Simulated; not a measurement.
# Na2Si2O5: which input changes reach the field gradients?

Cell: a COD entry, ions relaxed with PBE at fixed cell.

```cif
data_structure
_symmetry_space_group_name_H-M 'P 1'
_symmetry_Int_Tables_number 1
_cell_length_a 9.1274
_cell_length_b 9.1274
_cell_length_c 9.1274
_cell_angle_alpha 98.889
_cell_angle_beta 98.889
_cell_angle_gamma 133.705
_cell_volume 505.45
loop_
_atom_site_label
_atom_site_type_symbol
_atom_site_fract_x
_atom_site_fract_y
_atom_site_fract_z
_atom_site_occupancy
Na1 Na 0.94088 0.69838 0.93719 1
Na2 Na 0.44838 0.01119 0.25750 1
Na3 Na 0.76119 0.00369 0.06281 1
Na4 Na 0.75369 0.19088 0.74250 1
Na5 Na 0.80912 0.55162 0.56281 1
Na6 Na 0.30162 0.23881 0.24250 1
Na7 Na 0.98881 0.24631 0.43719 1
Na8 Na 0.99631 0.05912 0.75750 1
Si9 Si 0.47005 0.55271 0.67018 1
Si10 Si 0.30271 0.13253 0.58266 1
Si11 Si 0.88253 0.79987 0.32982 1
Si12 Si 0.54987 0.72005 0.41734 1
Si13 Si 0.27995 0.69729 0.82982 1
Si14 Si 0.44729 0.11747 0.91734 1
Si15 Si 0.86747 0.45013 0.17018 1
Si16 Si 0.20013 0.52995 0.08266 1
O17 O 0.38645 0.53117 0.48677 1
O18 O 0.28117 0.29439 0.64471 1
O19 O 0.04439 0.89968 0.51323 1
O20 O 0.64968 0.63645 0.35529 1
O21 O 0.36355 0.71883 0.01323 1
O22 O 0.46883 0.95561 0.85529 1
O23 O 0.70561 0.35032 0.98677 1
O24 O 0.10032 0.61355 0.14471 1
O25 O 0.71972 0.69145 0.74988 1
O26 O 0.44145 0.19156 0.47173 1
O27 O 0.94156 0.96984 0.25012 1
O28 O 0.71984 0.96972 0.52827 1
O29 O 0.03028 0.55855 0.75012 1
O30 O 0.30855 0.05844 0.02827 1
O31 O 0.80844 0.28016 0.24988 1
O32 O 0.03016 0.28028 0.97173 1
O33 O 0.37500 0.62500 0.75000 1
O34 O 0.37500 0.12500 0.75000 1
O35 O 0.87500 0.62500 0.25000 1
O36 O 0.37500 0.62500 0.25000 1
```

Atoms are numbered from 1 in the order listed; like atoms form one site, named after its first atom.

Reference run. Computed with an electronic-structure code: DFT, PBE, plane waves and PAW, scalar-relativistic, 420 eV cutoff, Γ-centred 4×4×4 k-points, Fermi–Dirac smearing 0.02 eV.

It gives V_zz (10²¹ V/m²) O33 9.43 (η 0.10), Si -4.48 (η 0.13), Na 0.97 (η 0.38), among others. Each of these runs changes the input as listed (caps on SCF iterations aside):

A. scf.convergence.dr2_threshold: not typed → -1e-06
B. scf.occupations: {method: fermi_dirac, width: 0.02} → {method: fermi_dirac, width: 2.0}
C. scf.mixing.preconditioner: not typed → ldos; scf.mixing.algorithm: not typed → anderson; scf.mixing.beta: not typed → 0.05; scf.mixing.ndim: not typed → 4; scf.lower_state_search: not typed → light

Question: How does each run end, and how far do the gradients move?

Answer: 

```csv
run,O33 V_zz (η),Si V_zz (η),Na V_zz (η),"largest change of a gradient tensor, all atoms",note
A,–,–,–,–,refused: invalid value for `scf.convergence.dr2_threshold`: must be finite and > 0
B,7.23 (0.09),-3.56 (0.14),0.55 (0.63),2.30,converged
C,9.43 (0.10),-4.48 (0.13),0.97 (0.38),0.00,converged
```

Run B moves them most, on O33 (V_zz from 9.43 to 7.23); against its own size the tensor moves most on Na among sites above 0.3 (by 0.44, V_zz from 0.97 to 0.55). Run A holds an SCF threshold far outside the usual range. Run B holds a smearing of electronvolts, so its numbers aren't properties of the crystal.

On the reference run: At this cell the PBE pressure is 5 GPa, so with PBE the cell would grow if it were relaxed. The database positions were far from equilibrium, so the relaxed structure may not be the compound's real one.
